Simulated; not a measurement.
A plane-wave DFT run (scalar-relativistic PAW potentials unless the input names others): input and command.

```yaml
crystal:
  lattice:
    - [3.8360610458, 0.0598191642, -0.0088276056]
    - [0.0601931148, 3.8379504313, 0.0077685896]
    - [-1.8307502238, -0.0159597079, 6.6102702275]
  atoms:
    - { symbol: Ta, position: [0.649975854, -0.0068466638, 0.7980197873], spin: 2.0 }
    - { symbol: Ta, position: [0.3482186706, 0.0022451698, 0.2020593626] }
    - { symbol: O, position: [0.6440243711, 0.4963418289, 0.8017974404] }
    - { symbol: O, position: [0.3517080331, 0.4890535623, 0.198149721] }
    - { symbol: O, position: [0.1866717694, 0.0125374607, 0.8672841898] }
    - { symbol: O, position: [0.8167050352, 0.0020786446, 0.1287410358] }
    - { symbol: O, position: [0.5026962667, 0.0045899975, 0.503948463] }
basis:
  ecutwfc: 420
kpoints:
  mp_grid: { grid: [8, 8, 4] }
hamiltonian:
  xc: pbesol
scf:
  occupations: { method: gaussian, width: 0.05 }
  max_iter: 50
output:
  forces: true
  eigenvalues: true
  stress: true
```

```bash
dft run input.yaml --threads 2 --pin off --max-ram 5120MiB --backend cpu --events-out ev --progress --plain --runs-dir out
```

Task: What will the program do with this input?

Result: The program refuses it, because of a moment without spin polarisation (crystal.atoms[0].spin: not typed → 2.0). Without that key it is accepted.

Abridged log:
```
Error: inconsistent input (magnetization.spin_polarized): false but per-atom `spin:`, `per_species`, `initial_magnetization`, `magnetic_field`, or `spin_locking` is set
```